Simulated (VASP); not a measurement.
# Se (P3_221) in VASP: a series of runs, part 4 of 7

VASP 6.6.1.

## Step 47: Equation of state, PBE, 27.91 Å³/atom

The input, INCAR:

```
ADDGRID = False ; ALGO = Normal
EDIFF = 1E-6 ; ENCUT = 400
GGA = PE ; ISIF = 2
ISMEAR = 0 ; LASPH = True
LCHARG = False ; LREAL = False
LWAVE = False ; NELM = 100
PREC = Low ; SIGMA = 0.05
```

The input, KPOINTS:

```
k-points
0
Gamma
  6 6 5
```

The input, POSCAR:

```
Se
1.0
    4.3982932996      0.0000000000      0.0000000000
   -2.1991466498      3.8090337307      0.0000000000
    0.0000000000      0.0000000000      4.9984576426
Se
3
Direct
    0.7830000000      0.7830000000      0.5000000000
    0.0000000000      0.2170000000      0.8333333333
    0.2170000000      0.0000000000      0.1666666667
```

Run with:

```bash
> cat potpaw_PBE.64/Se/POTCAR > POTCAR
> mpirun -np 1 vasp_std > vasp.out
```

Wall time 4.5 s (1 thread of Intel Xeon 6975P-C (Granite Rapids), shared host); peak memory 0.12 GiB.

The run converged, but some of its settings lie outside the range that counts as converged, so its numbers aren't taken as properties of the crystal.

Results:

```
Free energy            : -10.4426 eV
Pressure               : 3.7 GPa
Largest force          : 0.825 eV/Å
Band gap on the k mesh : 1.40 eV, indirect (least direct gap 1.41 eV)
```

Caveat: an odd mesh through Γ misses points on the zone boundary, where band edges often lie.

## Step 48: Equation of state, PBE, 26.29 Å³/atom

INCAR: that of step 47 with these lines changed.

```diff
@@ -6,2 +6,2 @@
 LWAVE = False ; NELM = 100
-PREC = Low ; SIGMA = 0.05
+PREC = Normal ; SIGMA = 0.05
```

KPOINTS is that of step 47.

The input, POSCAR:

```
Se
1.0
    4.3111753759      0.0000000000      0.0000000000
   -2.1555876880      3.7335873957      0.0000000000
    0.0000000000      0.0000000000      4.8994521372
Se
3
Direct
    0.7830000000      0.7830000000      0.5000000000
    0.0000000000      0.2170000000      0.8333333333
    0.2170000000      0.0000000000      0.1666666667
```

Potentials or basis: VASP PAW PBE potentials, release 64 (Se).

Run with:

```bash
> cat potpaw_PBE.64/Se/POTCAR > POTCAR
> mpirun -np 1 vasp_std > vasp.out
```

Run time: 4.8 s. Hardware: 1 thread of Intel Xeon 6975P-C (Granite Rapids), shared host; peak memory 0.14 GiB.

These settings aren't checked as converged: the numbers below hold their error.

What came out:

```yaml
Free_energy: -10.2661 eV
Pressure: 8.0 GPa
Largest_force: 1.586 eV/Å
Band_gap_on_the_k_mesh: 1.44 eV, indirect (least direct gap 1.52 eV)
```

Caveat: an odd mesh through Γ misses points on the zone boundary, where band edges often lie; forces of over 1 eV/Å show positions far from the minimum, so gaps and moduli don't describe the material at rest.

## Step 49: Equation of state, PBE, 27.91 Å³/atom

INCAR is that of step 48.

KPOINTS is that of step 48.

The input, POSCAR:

```
Se
1.0
    4.3982932996      0.0000000000      0.0000000000
   -2.1991466498      3.8090337307      0.0000000000
    0.0000000000      0.0000000000      4.9984576426
Se
3
Direct
    0.7830000000      0.7830000000      0.5000000000
    0.0000000000      0.2170000000      0.8333333333
    0.2170000000      0.0000000000      0.1666666667
```

Run with:

```bash
> cat potpaw_PBE.64/Se/POTCAR > POTCAR
> mpirun -np 1 vasp_std > vasp.out
```

Wall time 4.9 s (1 thread of Intel Xeon 6975P-C (Granite Rapids), shared host); peak memory 0.14 GiB.

These settings aren't checked as converged: the numbers below hold their error.

What came out:

| Property | Result |
| --- | --- |
| Free energy | -10.4418 eV |
| Pressure | 3.7 GPa |
| Largest force | 0.830 eV/Å |
| Band gap on the k mesh | 1.40 eV, indirect (least direct gap 1.41 eV) |

Caveat: an odd mesh through Γ misses points on the zone boundary, where band edges often lie.

## Step 50: Equation of state, PBE, 26.29 Å³/atom

The input, INCAR:

```
ADDGRID = False ; ALGO = Normal
EDIFF = 1E-6 ; ENCUT = 400
GGA = PE ; ISIF = 2
ISMEAR = 0 ; LASPH = True
LCHARG = False ; LREAL = Auto
LWAVE = False ; NELM = 100
PREC = Accurate ; SIGMA = 0.05
```

KPOINTS is that of step 49.

The input, POSCAR:

```
Se
1.0
    4.3111753759      0.0000000000      0.0000000000
   -2.1555876880      3.7335873957      0.0000000000
    0.0000000000      0.0000000000      4.8994521372
Se
3
Direct
    0.7830000000      0.7830000000      0.5000000000
    0.0000000000      0.2170000000      0.8333333333
    0.2170000000      0.0000000000      0.1666666667
```

Run with:

```bash
> cat potpaw_PBE.64/Se/POTCAR > POTCAR
> mpirun -np 1 vasp_std > vasp.out
```

Wall time 9.7 s (1 thread of Intel Xeon 6975P-C (Granite Rapids), shared host); peak memory 0.16 GiB.

The run converged, but some of its settings lie outside the range that counts as converged, so its numbers aren't taken as properties of the crystal.

What came out:

```
Free energy            : -10.2677 eV
Pressure               : 8.0 GPa
Largest force          : 1.582 eV/Å
Band gap on the k mesh : 1.44 eV, indirect (least direct gap 1.52 eV)
```

Caveat: an odd mesh through Γ misses points on the zone boundary, where band edges often lie; forces of over 1 eV/Å show positions far from the minimum, so gaps and moduli don't describe the material at rest.

## Step 51: Equation of state, PBE, 27.91 Å³/atom

INCAR is that of step 50.

KPOINTS is that of step 50.

The input, POSCAR:

```
Se
1.0
    4.3982932996      0.0000000000      0.0000000000
   -2.1991466498      3.8090337307      0.0000000000
    0.0000000000      0.0000000000      4.9984576426
Se
3
Direct
    0.7830000000      0.7830000000      0.5000000000
    0.0000000000      0.2170000000      0.8333333333
    0.2170000000      0.0000000000      0.1666666667
```

Potentials or basis: VASP PAW PBE potentials, release 64 (Se).

Run with:

```bash
> cat potpaw_PBE.64/Se/POTCAR > POTCAR
> mpirun -np 1 vasp_std > vasp.out
```

Run time: 12 s. Hardware: 1 thread of Intel Xeon 6975P-C (Granite Rapids), shared host; peak memory 0.16 GiB.

These settings aren't checked as converged: the numbers below hold their error.

What came out:

* Free energy: -10.4422 eV
* Pressure: 3.7 GPa
* Largest force: 0.835 eV/Å
* Band gap on the k mesh: 1.40 eV, indirect (least direct gap 1.41 eV)

Caveat: an odd mesh through Γ misses points on the zone boundary, where band edges often lie.

## Step 52: Equation of state, PBE, 26.29 Å³/atom

The input, INCAR:

```
ADDGRID = False ; ALGO = Normal
EDIFF = 0.01 ; ENCUT = 400
GGA = PE ; ISIF = 2
ISMEAR = 0 ; LASPH = True
LCHARG = False ; LREAL = False
LWAVE = False ; NELM = 100
PREC = Accurate ; SIGMA = 0.05
```

KPOINTS is that of step 51.

The input, POSCAR:

```
Se
1.0
    4.3111753759      0.0000000000      0.0000000000
   -2.1555876880      3.7335873957      0.0000000000
    0.0000000000      0.0000000000      4.8994521372
Se
3
Direct
    0.7830000000      0.7830000000      0.5000000000
    0.0000000000      0.2170000000      0.8333333333
    0.2170000000      0.0000000000      0.1666666667
```

Run with:

```bash
> cat potpaw_PBE.64/Se/POTCAR > POTCAR
> mpirun -np 1 vasp_std > vasp.out
```

It took 4.8 s on 1 thread of Intel Xeon 6975P-C (Granite Rapids), shared host; peak memory 0.16 GiB.

These settings aren't checked as converged: the numbers below hold their error.

What came out:

| Property | Result |
| --- | --- |
| Free energy | -10.2659 eV |
| Pressure | 7.9 GPa |
| Largest force | 1.546 eV/Å |
| Band gap on the k mesh | 1.44 eV, indirect (least direct gap 1.52 eV) |

Caveat: an odd mesh through Γ misses points on the zone boundary, where band edges often lie; forces of over 1 eV/Å show positions far from the minimum, so gaps and moduli don't describe the material at rest.

## Step 53: Equation of state, PBE, 27.91 Å³/atom

INCAR is that of step 52.

KPOINTS is that of step 52.

The input, POSCAR:

```
Se
1.0
    4.3982932996      0.0000000000      0.0000000000
   -2.1991466498      3.8090337307      0.0000000000
    0.0000000000      0.0000000000      4.9984576426
Se
3
Direct
    0.7830000000      0.7830000000      0.5000000000
    0.0000000000      0.2170000000      0.8333333333
    0.2170000000      0.0000000000      0.1666666667
```

Run with:

```bash
> cat potpaw_PBE.64/Se/POTCAR > POTCAR
> mpirun -np 1 vasp_std > vasp.out
```

Run time: 6.8 s. Hardware: 1 thread of Intel Xeon 6975P-C (Granite Rapids), shared host; peak memory 0.17 GiB.

The run converged, but some of its settings lie outside the range that counts as converged, so its numbers aren't taken as properties of the crystal.

What came out:

| Quantity | Value |
| --- | --- |
| Free energy | -10.4416 eV |
| Pressure | 3.6 GPa |
| Largest force | 0.787 eV/Å |
| Band gap on the k mesh | 1.40 eV, indirect (least direct gap 1.41 eV) |

Caveat: an odd mesh through Γ misses points on the zone boundary, where band edges often lie.

## Step 54: Equation of state, PBE, 26.29 Å³/atom

INCAR: that of step 53 with these lines changed.

```diff
@@ -1,3 +1,3 @@
 ADDGRID = False ; ALGO = Normal
-EDIFF = 0.01 ; ENCUT = 400
+EDIFF = 0.001 ; ENCUT = 400
 GGA = PE ; ISIF = 2
```

KPOINTS is that of step 53.

The input, POSCAR:

```
Se
1.0
    4.3111753759      0.0000000000      0.0000000000
   -2.1555876880      3.7335873957      0.0000000000
    0.0000000000      0.0000000000      4.8994521372
Se
3
Direct
    0.7830000000      0.7830000000      0.5000000000
    0.0000000000      0.2170000000      0.8333333333
    0.2170000000      0.0000000000      0.1666666667
```

Potentials or basis: VASP PAW PBE potentials, release 64 (Se).

Run with:

```bash
> cat potpaw_PBE.64/Se/POTCAR > POTCAR
> mpirun -np 1 vasp_std > vasp.out
```

It took 5.1 s on 1 thread of Intel Xeon 6975P-C (Granite Rapids), shared host; peak memory 0.16 GiB.

The run converged, but some of its settings lie outside the range that counts as converged, so its numbers aren't taken as properties of the crystal.

What came out:

```
Free energy            : -10.2660 eV
Pressure               : 7.9 GPa
Largest force          : 1.567 eV/Å
Band gap on the k mesh : 1.44 eV, indirect (least direct gap 1.52 eV)
```

Caveat: an odd mesh through Γ misses points on the zone boundary, where band edges often lie; forces of over 1 eV/Å show positions far from the minimum, so gaps and moduli don't describe the material at rest.

## Step 55: Equation of state, PBE, 27.91 Å³/atom

INCAR is that of step 54.

KPOINTS is that of step 54.

The input, POSCAR:

```
Se
1.0
    4.3982932996      0.0000000000      0.0000000000
   -2.1991466498      3.8090337307      0.0000000000
    0.0000000000      0.0000000000      4.9984576426
Se
3
Direct
    0.7830000000      0.7830000000      0.5000000000
    0.0000000000      0.2170000000      0.8333333333
    0.2170000000      0.0000000000      0.1666666667
```

Run with:

```bash
> cat potpaw_PBE.64/Se/POTCAR > POTCAR
> mpirun -np 1 vasp_std > vasp.out
```

It took 7.1 s on 1 thread of Intel Xeon 6975P-C (Granite Rapids), shared host; peak memory 0.17 GiB.

The run converged, but some of its settings lie outside the range that counts as converged, so its numbers aren't taken as properties of the crystal.

What came out:

| Quantity | Value |
| --- | --- |
| Free energy | -10.4417 eV |
| Pressure | 3.7 GPa |
| Largest force | 0.831 eV/Å |
| Band gap on the k mesh | 1.40 eV, indirect (least direct gap 1.41 eV) |

Caveat: an odd mesh through Γ misses points on the zone boundary, where band edges often lie.

## Step 56: Equation of state, PBE, 26.29 Å³/atom

INCAR: that of step 55 with these lines changed.

```diff
@@ -1,3 +1,3 @@
 ADDGRID = False ; ALGO = Normal
-EDIFF = 0.001 ; ENCUT = 400
+EDIFF = 1E-4 ; ENCUT = 400
 GGA = PE ; ISIF = 2
```

KPOINTS is that of step 55.

The input, POSCAR:

```
Se
1.0
    4.3111753759      0.0000000000      0.0000000000
   -2.1555876880      3.7335873957      0.0000000000
    0.0000000000      0.0000000000      4.8994521372
Se
3
Direct
    0.7830000000      0.7830000000      0.5000000000
    0.0000000000      0.2170000000      0.8333333333
    0.2170000000      0.0000000000      0.1666666667
```

Run with:

```bash
> cat potpaw_PBE.64/Se/POTCAR > POTCAR
> mpirun -np 1 vasp_std > vasp.out
```

Run time: 6.1 s. Hardware: 1 thread of Intel Xeon 6975P-C (Granite Rapids), shared host; peak memory 0.16 GiB.

The run converged, but some of its settings lie outside the range that counts as converged, so its numbers aren't taken as properties of the crystal.

Results:

* Free energy: -10.2661 eV
* Pressure: 8.0 GPa
* Largest force: 1.584 eV/Å
* Band gap on the k mesh: 1.44 eV, indirect (least direct gap 1.52 eV)

Caveat: an odd mesh through Γ misses points on the zone boundary, where band edges often lie; forces of over 1 eV/Å show positions far from the minimum, so gaps and moduli don't describe the material at rest.

## Step 57: Equation of state, PBE, 27.91 Å³/atom

INCAR is that of step 56.

KPOINTS is that of step 56.

The input, POSCAR:

```
Se
1.0
    4.3982932996      0.0000000000      0.0000000000
   -2.1991466498      3.8090337307      0.0000000000
    0.0000000000      0.0000000000      4.9984576426
Se
3
Direct
    0.7830000000      0.7830000000      0.5000000000
    0.0000000000      0.2170000000      0.8333333333
    0.2170000000      0.0000000000      0.1666666667
```

Potentials or basis: VASP PAW PBE potentials, release 64 (Se).

Run with:

```bash
> cat potpaw_PBE.64/Se/POTCAR > POTCAR
> mpirun -np 1 vasp_std > vasp.out
```

Wall time 7.7 s (1 thread of Intel Xeon 6975P-C (Granite Rapids), shared host); peak memory 0.17 GiB.

The run converged, but some of its settings lie outside the range that counts as converged, so its numbers aren't taken as properties of the crystal.

Results:

| Item | Value |
| --- | --- |
| Free energy | -10.4418 eV |
| Pressure | 3.7 GPa |
| Largest force | 0.827 eV/Å |
| Band gap on the k mesh | 1.40 eV, indirect (least direct gap 1.41 eV) |

Caveat: an odd mesh through Γ misses points on the zone boundary, where band edges often lie.

## Step 58: Equation of state, PBE, 26.29 Å³/atom

INCAR: that of step 57 with these lines changed.

```diff
@@ -1,3 +1,3 @@
 ADDGRID = False ; ALGO = Normal
-EDIFF = 1E-4 ; ENCUT = 400
+EDIFF = 1E-5 ; ENCUT = 400
 GGA = PE ; ISIF = 2
```

KPOINTS is that of step 57.

The input, POSCAR:

```
Se
1.0
    4.3111753759      0.0000000000      0.0000000000
   -2.1555876880      3.7335873957      0.0000000000
    0.0000000000      0.0000000000      4.8994521372
Se
3
Direct
    0.7830000000      0.7830000000      0.5000000000
    0.0000000000      0.2170000000      0.8333333333
    0.2170000000      0.0000000000      0.1666666667
```

Run with:

```bash
> cat potpaw_PBE.64/Se/POTCAR > POTCAR
> mpirun -np 1 vasp_std > vasp.out
```

Wall time 6.9 s (1 thread of Intel Xeon 6975P-C (Granite Rapids), shared host); peak memory 0.16 GiB.

These settings aren't checked as converged: the numbers below hold their error.

Results:

```
Free energy            : -10.2661 eV
Pressure               : 8.0 GPa
Largest force          : 1.584 eV/Å
Band gap on the k mesh : 1.44 eV, indirect (least direct gap 1.52 eV)
```

Caveat: an odd mesh through Γ misses points on the zone boundary, where band edges often lie; forces of over 1 eV/Å show positions far from the minimum, so gaps and moduli don't describe the material at rest.

## Step 59: Equation of state, PBE, 27.91 Å³/atom

INCAR is that of step 58.

KPOINTS is that of step 58.

The input, POSCAR:

```
Se
1.0
    4.3982932996      0.0000000000      0.0000000000
   -2.1991466498      3.8090337307      0.0000000000
    0.0000000000      0.0000000000      4.9984576426
Se
3
Direct
    0.7830000000      0.7830000000      0.5000000000
    0.0000000000      0.2170000000      0.8333333333
    0.2170000000      0.0000000000      0.1666666667
```

Run with:

```bash
> cat potpaw_PBE.64/Se/POTCAR > POTCAR
> mpirun -np 1 vasp_std > vasp.out
```

Wall time 8.5 s (1 thread of Intel Xeon 6975P-C (Granite Rapids), shared host); peak memory 0.17 GiB.

These settings aren't checked as converged: the numbers below hold their error.

Results:

| Property | Result |
| --- | --- |
| Free energy | -10.4418 eV |
| Pressure | 3.7 GPa |
| Largest force | 0.828 eV/Å |
| Band gap on the k mesh | 1.40 eV, indirect (least direct gap 1.41 eV) |

Caveat: an odd mesh through Γ misses points on the zone boundary, where band edges often lie.

## Step 60: Equation of state, PBE, 26.29 Å³/atom

The input, INCAR:

```
ADDGRID = True ; ALGO = Normal
EDIFF = 1E-6 ; ENCUT = 400
GGA = PE ; ISIF = 2
ISMEAR = 0 ; LASPH = True
LCHARG = False ; LREAL = False
LWAVE = False ; NELM = 100
PREC = Accurate ; SIGMA = 0.05
```

KPOINTS is that of step 59.

The input, POSCAR:

```
Se
1.0
    4.3111753759      0.0000000000      0.0000000000
   -2.1555876880      3.7335873957      0.0000000000
    0.0000000000      0.0000000000      4.8994521372
Se
3
Direct
    0.7830000000      0.7830000000      0.5000000000
    0.0000000000      0.2170000000      0.8333333333
    0.2170000000      0.0000000000      0.1666666667
```

Potentials or basis: VASP PAW PBE potentials, release 64 (Se).

Run with:

```bash
> cat potpaw_PBE.64/Se/POTCAR > POTCAR
> mpirun -np 1 vasp_std > vasp.out
```

It took 10 s on 1 thread of Intel Xeon 6975P-C (Granite Rapids), shared host; peak memory 0.22 GiB.

The run converged, but some of its settings lie outside the range that counts as converged, so its numbers aren't taken as properties of the crystal.

What came out:

| Property | Result |
| --- | --- |
| Free energy | -10.2661 eV |
| Pressure | 8.0 GPa |
| Largest force | 1.586 eV/Å |
| Band gap on the k mesh | 1.44 eV, indirect (least direct gap 1.52 eV) |

Caveat: an odd mesh through Γ misses points on the zone boundary, where band edges often lie; forces of over 1 eV/Å show positions far from the minimum, so gaps and moduli don't describe the material at rest.

## Step 61: Equation of state, PBE, 27.91 Å³/atom

INCAR is that of step 60.

KPOINTS is that of step 60.

The input, POSCAR:

```
Se
1.0
    4.3982932996      0.0000000000      0.0000000000
   -2.1991466498      3.8090337307      0.0000000000
    0.0000000000      0.0000000000      4.9984576426
Se
3
Direct
    0.7830000000      0.7830000000      0.5000000000
    0.0000000000      0.2170000000      0.8333333333
    0.2170000000      0.0000000000      0.1666666667
```

Run with:

```bash
> cat potpaw_PBE.64/Se/POTCAR > POTCAR
> mpirun -np 1 vasp_std > vasp.out
```

It took 13 s on 1 thread of Intel Xeon 6975P-C (Granite Rapids), shared host; peak memory 0.24 GiB.

These settings aren't checked as converged: the numbers below hold their error.

What came out:

| Item | Value |
| --- | --- |
| Free energy | -10.4418 eV |
| Pressure | 3.7 GPa |
| Largest force | 0.830 eV/Å |
| Band gap on the k mesh | 1.40 eV, indirect (least direct gap 1.41 eV) |

Caveat: an odd mesh through Γ misses points on the zone boundary, where band edges often lie.

## Step 62: Equation of state, PBE, 26.29 Å³/atom

The input, INCAR:

```
ADDGRID = False ; ALGO = Normal
EDIFF = 1E-6 ; ENCUT = 400
GGA = PE ; ISIF = 2
ISMEAR = 0 ; LASPH = False
LCHARG = False ; LREAL = False
LWAVE = False ; NELM = 100
PREC = Accurate ; SIGMA = 0.05
```

KPOINTS is that of step 61.

The input, POSCAR:

```
Se
1.0
    4.3111753759      0.0000000000      0.0000000000
   -2.1555876880      3.7335873957      0.0000000000
    0.0000000000      0.0000000000      4.8994521372
Se
3
Direct
    0.7830000000      0.7830000000      0.5000000000
    0.0000000000      0.2170000000      0.8333333333
    0.2170000000      0.0000000000      0.1666666667
```

Run with:

```bash
> cat potpaw_PBE.64/Se/POTCAR > POTCAR
> mpirun -np 1 vasp_std > vasp.out
```

It took 5.9 s on 1 thread of Intel Xeon 6975P-C (Granite Rapids), shared host; peak memory 0.16 GiB.

The run converged, but some of its settings lie outside the range that counts as converged, so its numbers aren't taken as properties of the crystal.

Results:

```
Free energy            : -10.2503 eV
Pressure               : 8.0 GPa
Largest force          : 1.589 eV/Å
Band gap on the k mesh : 1.43 eV, indirect (least direct gap 1.50 eV)
```

Caveat: an odd mesh through Γ misses points on the zone boundary, where band edges often lie; forces of over 1 eV/Å show positions far from the minimum, so gaps and moduli don't describe the material at rest.

## Step 63: Equation of state, PBE, 27.91 Å³/atom

INCAR is that of step 62.

KPOINTS is that of step 62.

The input, POSCAR:

```
Se
1.0
    4.3982932996      0.0000000000      0.0000000000
   -2.1991466498      3.8090337307      0.0000000000
    0.0000000000      0.0000000000      4.9984576426
Se
3
Direct
    0.7830000000      0.7830000000      0.5000000000
    0.0000000000      0.2170000000      0.8333333333
    0.2170000000      0.0000000000      0.1666666667
```

Potentials or basis: VASP PAW PBE potentials, release 64 (Se).

Run with:

```bash
> cat potpaw_PBE.64/Se/POTCAR > POTCAR
> mpirun -np 1 vasp_std > vasp.out
```

It took 8 s on 1 thread of Intel Xeon 6975P-C (Granite Rapids), shared host; peak memory 0.17 GiB.

These settings aren't checked as converged: the numbers below hold their error.

What came out:

| Item | Value |
| --- | --- |
| Free energy | -10.4259 eV |
| Pressure | 3.7 GPa |
| Largest force | 0.832 eV/Å |
| Band gap on the k mesh | 1.39 eV, indirect (least direct gap 1.40 eV) |

Caveat: an odd mesh through Γ misses points on the zone boundary, where band edges often lie.

(Part 4 of 7 ends here.)
